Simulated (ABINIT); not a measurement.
YSi2:

```
Y Si
1.0
     3.85000    0.00000    0.00000
    -1.92500    3.33420    0.00000
     0.00000    0.00000    4.14000
Y Si
1 2
Cartesian
  0.0000 0.0000 0.0000
  1.9250 1.1114 2.0700
  0.0000 2.2228 2.0700
```

```yaml
Program: ABINIT 10.8.3 (patched build)
Task: single point
Functional: PBE
Potentials_or_basis: JTH PAW PBE v2.0
Cutoff: 435 eV
k_mesh: 8 × 8 × 7
Occupations: fermi-dirac, width 0.05 eV
Spin: no spin polarisation
```

On this cell: pressure 10.6 GPa; largest force under 0.003 eV/Å; band gap on the k mesh none (metal or under the smearing width).

The same run follows on a disturbed copy (atoms moved at random, drawn with an rms of 0.05 Å):

```
Y Si
1.0
     3.85000    0.00000    0.00000
    -1.92500    3.33420    0.00000
     0.00000    0.00000    4.14000
Y Si
1 2
Direct
  0.99892 0.00083 0.00705
  0.66797 0.32804 0.49821
  0.33790 0.65846 0.49908
```

Q: What changes?

A: The energy (extrapolated to zero smearing) moves by +4.4 meV/atom; pressure 10.7 GPa; largest force 0.469 eV/Å; band gap on the k mesh none (metal or under the smearing width).

Forces in eV/Å, atoms in the order of the input:
```
Y    0.131 -0.112 -0.347
Si   0.243 -0.111  0.171
Si  -0.374  0.223  0.176
```

Stress tensor (GPa, compression positive):
```
16.27 -0.89 -0.08
-0.89 15.34  0.07
-0.08  0.07  0.50
```

Cost: of two timed runs behind this (PBE single point; inputs of 3 atoms), the shorter needed 54 s of wall time and the longer 2.5 min, on one thread of Arm Neoverse V2. Launch command: `abinit run.abi > log 2>&1`. The hosts were shared, so the times are rough.
